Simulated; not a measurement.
How much does the functional matter for the cell of SnO$_{2}$?

The starting cell, a database entry at a slightly rescaled volume:

```yaml
crystal:
  lattice:
    - [4.75684, 0.00000, 0.00000]
    - [0.00000, 4.75684, 0.00000]
    - [0.00000, 0.00000, 3.21475]
  atoms:
    - { symbol: Sn, position: [0.00000, 0.00000, 0.00000] }
    - { symbol: Sn, position: [0.50000, 0.50000, 0.50000] }
    - { symbol: O, position: [0.30700, 0.30700, 0.00000] }
    - { symbol: O, position: [0.19300, 0.80700, 0.50000] }
    - { symbol: O, position: [0.69300, 0.69300, 0.00000] }
    - { symbol: O, position: [0.80700, 0.19300, 0.50000] }
```

Atoms and cell were relaxed at zero pressure with plane-wave PAW DFT (one set of PAW datasets, made under PBE, for all functionals; 420 eV, r2SCAN 500 eV; 6×6×8 Γ-centred mesh, fermi-dirac occupations of width 0.020 eV; no spin polarisation, no spin-orbit coupling, no dispersion correction), keeping the symmetry (P4_2/mnm, No. 136).

Q: Which functional gives the smallest cell, and how wide is the spread?

A: The relaxed conventional cells:

```json
{"functional": "LDA", "a (Å)": "4.722", "c (Å)": "3.191", "volume (Å³/atom)": "11.86", "formation energy (eV/atom)": "-1.981"}
{"functional": "PBEsol", "a (Å)": "4.769", "c (Å)": "3.212", "volume (Å³/atom)": "12.17", "formation energy (eV/atom)": "-1.729"}
{"functional": "PBE", "a (Å)": "4.827", "c (Å)": "3.238", "volume (Å³/atom)": "12.58", "formation energy (eV/atom)": "-1.612"}
{"functional": "r2SCAN", "a (Å)": "4.760", "c (Å)": "3.201", "volume (Å³/atom)": "12.09", "formation energy (eV/atom)": "-1.869"}
```

LDA gives the smallest volume and PBE the largest, 6.1 % more, the usual order, since LDA overbinds and PBE's gradient terms loosen the lattice. PBEsol lies 2.7 % and r2SCAN 1.9 % over LDA. The formation energies span 0.37 eV an atom, lowest under LDA.

Caveats: each relaxation keeps the start's symmetry, so a distorted cell may lie lower; computed cells are at 0 K with fixed nuclei; formation energies are at zero smearing against the elements' usual phases under the same functional, gases as free molecules, uncorrected.

Run times: 5 timed runs behind this (inputs of 6 atoms) needed 13 to 37 s of wall time each (median 21 s), on 2 threads of Arm Neoverse V2. Launch command: `dft run input.yaml --threads 2 --pin off --max-ram 5632MiB --backend cpu --events-out ev --progress --plain --runs-dir out`. The hosts were shared, so the times are rough. The program was a development build.
